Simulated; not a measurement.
# Na3Hg: what symmetry allows forces and stress to be

```yaml
crystal:
  lattice:
    - [-2.50292, 2.49452, 4.75134]
    - [2.50292, -2.49452, 4.75134]
    - [2.55194, 2.54353, -4.75134]
  atoms:
    - { symbol: Na, position: [0.74135, 0.25754, 0.51429] }
    - { symbol: Na, position: [0.25674, 0.77293, 0.51429] }
    - { symbol: Na, position: [0.52147, 0.51262, 0.03409] }
    - { symbol: Hg, position: [0.98043, 0.95690, 0.93733] }
```

Level of theory: DFT PBE, scalar-relativistic, plane waves, PAW.

Settings: cutoff 420 eV, Γ-centred mesh 10×10×10 on the computed 4-atom cell, Gaussian smearing of 0.10 eV; no spin polarisation.

This distorted cell has space group Cm, with 2 operations.

**Question.** Without a calculation: in which directions can each atom feel a force?

**Answer.** A force must be left unchanged by every operation that keeps its atom in place, so it lies in the space that those operations leave fixed. Atoms that the group maps onto each other feel forces of one size.
```csv
atom,site symmetry,operations at the site,equivalent to atom,allowed force (Cartesian)
Na1,1,1,1,any direction
Na2,1,1,1,any direction
Na3,m,2,3,"in the plane normal to (0.00, 0.00, 1.00)"
Hg4,m,2,4,"in the plane normal to (0.00, 0.00, 1.00)"
```

That leaves 7 independent force components of 12, tied by 2 conditions that the forces sum to zero, so 5 remain. A relaxation in this cell that keeps the symmetry moves the atoms in these directions alone.

**Question.** And the stress tensor?

**Answer.** It must be invariant under the point group, which leaves 4 independent components: yz, xz vanish.

**Question.** Do the computed values obey this?

**Answer.** Yes. Forces (eV/Å):
```
Na1 -0.055  0.003  0.023
Na2 -0.055  0.003 -0.023
Na3 -0.051 -0.104  0.000
Hg4  0.162  0.097  0.000
```

Stress (GPa, compression positive, xx yy zz yz xz xy): 0.03 -0.29 -0.23 0.00 0.00 0.01. The program imposes the same operations on density, forces and stress, so this confirms the analysis and is no independent test of the calculation.

Spin–orbit coupling is left out, which can shift energies with elements as heavy as these.

Time and hardware: the PBE single point behind this (4 atoms in its input) took 85 s (wall time) on one thread (processor not recorded). The command was `dft run input.yaml --threads 1 --pin off --max-ram 1331MiB --backend cpu --events-out ev --progress --plain --runs-dir out`. The program was a development build.
